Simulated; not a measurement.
# NMR crystallography of BN with a B vacancy: given against relaxed positions

Start: a supercell of BN (space group P6_3/mmc) built from a computed structure from the Materials Project (it need not be an observed phase), with all atoms left at the host's positions.

```yaml
crystal:
  lattice:
    - [7.50492, 0.00000, 0.00000]
    - [-3.75246, 6.49945, 0.00000]
    - [0.00000, 0.00000, 7.36932]
  atoms:
    - { symbol: B, position: [0.22222, 0.44444, 0.75000] }
    - { symbol: B, position: [0.22222, 0.77778, 0.75000] }
    - { symbol: B, position: [0.55556, 0.11111, 0.75000] }
    - { symbol: B, position: [0.55556, 0.44444, 0.75000] }
    - { symbol: B, position: [0.55556, 0.77778, 0.75000] }
    - { symbol: B, position: [0.88889, 0.11111, 0.75000] }
    - { symbol: B, position: [0.88889, 0.44444, 0.75000] }
    - { symbol: B, position: [0.88889, 0.77778, 0.75000] }
    - { symbol: B, position: [0.11111, 0.22222, 0.25000] }
    - { symbol: B, position: [0.11111, 0.55556, 0.25000] }
    - { symbol: B, position: [0.11111, 0.88889, 0.25000] }
    - { symbol: B, position: [0.44444, 0.22222, 0.25000] }
    - { symbol: B, position: [0.44444, 0.55556, 0.25000] }
    - { symbol: B, position: [0.44444, 0.88889, 0.25000] }
    - { symbol: B, position: [0.77778, 0.22222, 0.25000] }
    - { symbol: B, position: [0.77778, 0.55556, 0.25000] }
    - { symbol: B, position: [0.77778, 0.88889, 0.25000] }
    - { symbol: N, position: [0.00000, 0.00000, 0.75000] }
    - { symbol: N, position: [0.00000, 0.33333, 0.75000] }
    - { symbol: N, position: [0.00000, 0.66667, 0.75000] }
    - { symbol: N, position: [0.33333, 0.00000, 0.75000] }
    - { symbol: N, position: [0.33333, 0.33333, 0.75000] }
    - { symbol: N, position: [0.33333, 0.66667, 0.75000] }
    - { symbol: N, position: [0.66667, 0.00000, 0.75000] }
    - { symbol: N, position: [0.66667, 0.33333, 0.75000] }
    - { symbol: N, position: [0.66667, 0.66667, 0.75000] }
    - { symbol: N, position: [0.00000, 0.00000, 0.25000] }
    - { symbol: N, position: [0.00000, 0.33333, 0.25000] }
    - { symbol: N, position: [0.00000, 0.66667, 0.25000] }
    - { symbol: N, position: [0.33333, 0.00000, 0.25000] }
    - { symbol: N, position: [0.33333, 0.33333, 0.25000] }
    - { symbol: N, position: [0.33333, 0.66667, 0.25000] }
    - { symbol: N, position: [0.66667, 0.00000, 0.25000] }
    - { symbol: N, position: [0.66667, 0.33333, 0.25000] }
    - { symbol: N, position: [0.66667, 0.66667, 0.25000] }
```

Atom numbers follow the list; atoms alike are taken as one site, whose name carries the number of the first.

Method: Kohn–Sham DFT, PBE, plane waves and PAW, scalar-relativistic, 420 eV cutoff, Γ-centred 3×3×3 k-points, Fermi–Dirac smearing 0.01 eV, cell charge -3.

The largest force at the start is 3.2 eV/Å. Relaxing the ions at fixed cell moves them by 0.058 Å at most (atom 21, N) and 0.024 Å rms.

```
site  atom  moved (Å)         first shell before          first shell after  V_zz before (10²¹ V/m²)  η before
  B1     1      0.041              3 N at 1.44 Å         3 N at 1.38–1.47 Å                     2.61      0.33
  B5     5      0.000              3 N at 1.44 Å              3 N at 1.44 Å                     2.43      0.00
  B7     7      0.000              3 N at 1.44 Å              3 N at 1.44 Å                     2.68      0.00
  B9     9      0.003              3 N at 1.44 Å         3 N at 1.44–1.45 Å                     2.37      0.02
 B10    10      0.000              3 N at 1.44 Å              3 N at 1.44 Å                     2.19      0.00
 N18    18      0.058  2 B at 1.44 Å, angle 120°  2 B at 1.38 Å, angle 124°                    -5.29      0.60
 N19    19      0.004              3 B at 1.44 Å         3 B at 1.44–1.47 Å                   -0.034      0.72
 N23    23      0.000              3 B at 1.44 Å         3 B at 1.44–1.46 Å                    -0.85      0.04
 N28    28      0.001              3 B at 1.44 Å         3 B at 1.44–1.45 Å                    -0.57      0.13
 N32    32      0.001              3 B at 1.44 Å         3 B at 1.44–1.45 Å                    -0.59      0.09
```

Q: What are V_zz and η after the relaxation?

A: 

```
site  atom  V_zz after  η after  change of V_zz
  B1     1        2.65     0.51           +0.04
  B5     5        2.51     0.00           +0.08
  B7     7        2.66     0.00           -0.02
  B9     9        2.41     0.03           +0.04
 B10    10        2.30     0.00           +0.11
 N18    18       -5.98     0.72           -0.69
 N19    19        0.11     0.07           +0.15
 N23    23       -0.72     0.55           +0.13
 N28    28       -0.66     0.06           -0.09
 N32    32       -0.66     0.01           -0.07
```

The largest change of V_zz is on N18, from -5.29 to -5.98. In per cent, |V_zz| changes by -1 to +5 on B, +13 on N (all sites that start above 2). Where |V_zz| stays above 0.1, η moves most on N23, from 0.04 to 0.55. V_zz changes sign on N19 (same axis). The table leaves out 2 of the 12 sites, with |V_zz| up to 2.40; their tensors move by 0.04 at most along any direction. The statements above cover all sites.

The run isn't spin-polarised, and a state with spin may lie lower. The defect repeats with the cell of 35 atoms, so it feels its images: sites between two images don't show the values beside a lone defect, and zeros or small values of η there can come from the images' arrangement. B and N carry a gradient in the pure host already, so the values there aren't the defect's effect alone. A uniform background compensates the cell's charge. The defect cell has no gap above 0.1 eV on its mesh, so the values can hang on the smearing and the k-mesh.
Before: The neighbours have not yet relaxed around the defect (largest force 3.2 eV/Å), so the values at and beside it are those of a strained start, not of the defect in a real crystal.
After: The relaxation keeps the symmetry of the vacancy's site, so distortions that break it, Jahn–Teller ones too, aren't explored.

Run times: of two timed runs behind this (inputs of 35 atoms), the shorter took 42 s of wall time and the longer 99 s, on one thread of Arm Neoverse V2. Launch command: `dft run input.yaml --threads 1 --pin off --max-ram 3072MiB --backend cpu --events-out ev --progress --plain --runs-dir out`. The machines were shared, and the program was a development build.
